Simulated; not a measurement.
Electric field gradients in Ti₃AlC

Method: DFT PBE, scalar-relativistic, plane waves, PAW. Plane waves to 420 eV; Γ-centred k mesh 8×8×8; Fermi-Dirac smearing of 0.15 eV. No spin polarisation.

Equilibrium structure at this level:
```xyz
5
Lattice="4.1826 0.0000 0.0000 0.0000 4.1826 0.0000 0.0000 0.0000 4.1826" Properties=species:S:1:pos:R:3 pbc="T T T"
Ti    2.0913    2.0913    0.0000
Ti    2.0913    0.0000    2.0913
Ti    0.0000    2.0913    2.0913
Al    0.0000    0.0000    0.0000
C     2.0913    2.0913    2.0913
```

In a metal these results depend on the k mesh and the smearing.

Give V_zz (10²¹ V/m²) and the asymmetry η at each distinct site.

Answers

```csv
atom,V_zz,η
Ti (atom 1),-12.22,0.00
Al (atom 4),0.000,zero by symmetry
C (atom 5),0.000,zero by symmetry
```

Whether Ti3AlC exists in this form wasn't checked.

Cost: 1 run of about 0.076 core-minutes, on AMD EPYC 7R43 (Zen 3) (shared hosts).